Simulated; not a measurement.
# NiCl2 (R-3m): magnetic orders compared

The task here is to estimate one member of a computed series from the others.

The COD entry's cell or inner coordinates are ideal or old and differ from later refinements, so a difference from it is no clean test against experiment.

Computed with an electronic-structure code (DFT PBE+U (U_eff = 6.2 eV on Ni 3d), scalar-relativistic, plane waves, PAW, unless a step's input says otherwise).

The runs add the D3(BJ) dispersion term to the functional named.

### The system as given

It takes space group R-3m (No. 166, trigonal). The conventional cell has a = 3.498 Å, b = 3.498 Å, c = 17.476 Å, α = 90.00°, β = 90.00°, γ = 120.00°. Ni (site symmetry -3m) has 6 Cl at 2.42 Å as nearest neighbours. Cl (site symmetry 3m) has 3 Ni at 2.42 Å as nearest neighbours.

Coordinates:

```xyz
3
Lattice="1.7490 1.0098 5.8254 -1.7490 1.0098 5.8254 0.0000 -2.0196 5.8254" Properties=species:S:1:pos:R:3 pbc="T T T"
Ni    0.0000    0.0000    0.0000
Cl    0.0000    0.0000    4.4834
Cl    0.0000    0.0000   12.9927
```

This cell comes from an earlier session at PBE+U (U_eff = 6.2 eV on Ni 3d): 20.577 Å³/atom at 0.01 GPa, on a 8×8×8 mesh.

Set-up of the first run:

input.yaml reads:

```yaml
crystal:
  lattice:
    - [1.7490354834, -1.0098061071, 11.6507230518]
    - [0.0, 2.0196122143, 11.6507230517]
    - [-1.7490354834, -1.0098061071, 11.6507230518]
  atoms:
    - { symbol: Ni, position: [0.0, 0.0, 0.0], spin: 2.0 }
    - { symbol: Cl, position: [0.1282719504, 0.1282719504, 0.1282719504] }
    - { symbol: Cl, position: [0.3717280496, 0.3717280496, 0.3717280496] }
    - { symbol: Ni, position: [0.5, 0.5, 0.5], spin: -2.0 }
    - { symbol: Cl, position: [0.6282719504, 0.6282719504, 0.6282719504] }
    - { symbol: Cl, position: [0.8717280496, 0.8717280496, 0.8717280496] }
basis:
  ecutwfc: 420
  ecutrho_ratio: 4
kpoints:
  mp_grid: { grid: [5, 5, 5] }
hamiltonian:
  xc: pbe
  hubbard: { sites: [{ species: Ni, l: d, u_eff: 6.2 }] }
  dispersion: d3bj
scf:
  occupations: { method: gaussian, width: 0.05 }
output:
  forces: true
  stress: true
  eigenvalues: true
  populations: true
  hubbard: { sites: [{ species: Ni, l: d }] }
magnetization:
  spin_polarized: true
```

Launch:

```
dft run input.yaml --threads 4 --pin off --max-ram 10240MiB --backend cpu --events-out ev --progress --plain --runs-dir out
```

Steps of the session up to this table: Coarse mesh, to find the state of the open shells; Antiferromagnetic, propagation vector (0, 0, 3/2); Antiferromagnetic, propagation vector (0, -1/2, 1/2); Antiferromagnetic, propagation vector (-1/2, 0, 1).

One of the session's tables, all rows but one given; the rest of the session is left out.

| order | above the lowest (meV/atom) | gap on the mesh (eV) |
| --- | --- | --- |
| ferromagnetic | ? | ? |
| antiferromagnetic, propagation vector (0, 0, 3/2) | 0.0 | 3.14 |
| antiferromagnetic, propagation vector (0, -1/2, 1/2) | 2.6 | 3.11 |
| antiferromagnetic, propagation vector (-1/2, 0, 1) | 3.0 | 3.07 |

Estimate the missing values for ferromagnetic.

The run gave: above the lowest (meV/atom): 0.3; gap on the mesh (eV): 3.04. In the column «above the lowest (meV/atom)» it lies between antiferromagnetic, propagation vector (0, 0, 3/2) (0.0) and antiferromagnetic, propagation vector (0, -1/2, 1/2) (2.6).

The first row is the run of the earlier session that started with parallel moments (-2666.7077 eV/atom).

The work goes on in this order: antiferromagnetic, propagation vector (0, 0, 3/2), the lowest.

Limits of these values: Only these orders were tried, at zero temperature; the one found in experiment may not be among them. Warnings in the runs' records: relaxed geometry near dispersion switch, stability check not made.

Wall-clock times, where recorded: PBE+U+D3(BJ) fixed-volume relaxation (3 atoms), 8.1 s; PBE+U+D3(BJ) single point (6 runs, 6 atoms), 6.3 to 14 s each; PBE+U+D3(BJ) cell relaxation (6 atoms), 26 s. They ran on 4 threads of Intel Xeon Platinum 8488C (Sapphire Rapids). Each time covers all that its run computed. The hosts were shared with other jobs. The program was a development build.
